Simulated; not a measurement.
**Deforming GaSb**

```xyz
2
Lattice="0.0000 3.0590 3.0590 3.0590 0.0000 3.0590 3.0590 3.0590 0.0000" Properties=species:S:1:pos:R:3 pbc="T T T"
Ga    0.0000    0.0000    0.0000
Sb    4.5885    4.5885    4.5885
```

Atom numbers follow the list: Ga1, Sb2.

The cell is COD entry 9008847, as deposited and not checked against the literature; nothing was relaxed. It differs from other determinations.

No spin–orbit coupling, which matters for the heavy atoms here.

Method: DFT, PBE, all-electron LAPW, scalar-relativistic.

Numerical set-up: a Γ-centred 9×9×9 k mesh, Fermi–Dirac smearing of 0.05 eV, basis error target 0.5 meV/atom, no spin polarisation.

The unchanged cell is at 2.33 GPa.

x, y and z are the Cartesian axes of the cell as listed; fractional coordinates follow a strain, and an engineering shear is twice the off-diagonal strain component.

(1) One change gave: energy change +2 meV/atom; stress change (xx, yy, zz, yz, xz, xy) -0.41, -0.41, 0.80, 0.00, 0.00, 0.00 GPa, compression positive. Which change was it?
A. z strained by -2 % at fixed volume
B. xy engineering shear strain of +2 %
C. atom 1 (Ga) moved by (0.0566, 0.0566, 0.0000) Å

Answers

(1) A. For xy engineering shear strain of +2 %: energy change +2 meV/atom; stress change (xx, yy, zz, yz, xz, xy) 0.04, 0.04, 0.02, 0.00, 0.00, -1.17 GPa, compression positive; change of the force on Sb2 (0.000, 0.000, 0.152) eV/Å. For atom 1 (Ga) moved by (0.0566, 0.0566, 0.0000) Å: energy change +13 meV/atom; stress change (xx, yy, zz, yz, xz, xy) 0.12, 0.12, 0.20, -1.21, -1.21, 0.16 GPa, compression positive; change of the force on Ga1 (-0.456, -0.456, 0.070) eV/Å.

Timing: 4 timed runs behind this (inputs of 2 atoms) took 25 s to 4.2 min of wall time each, on one thread (processor not recorded). The program was a development build.
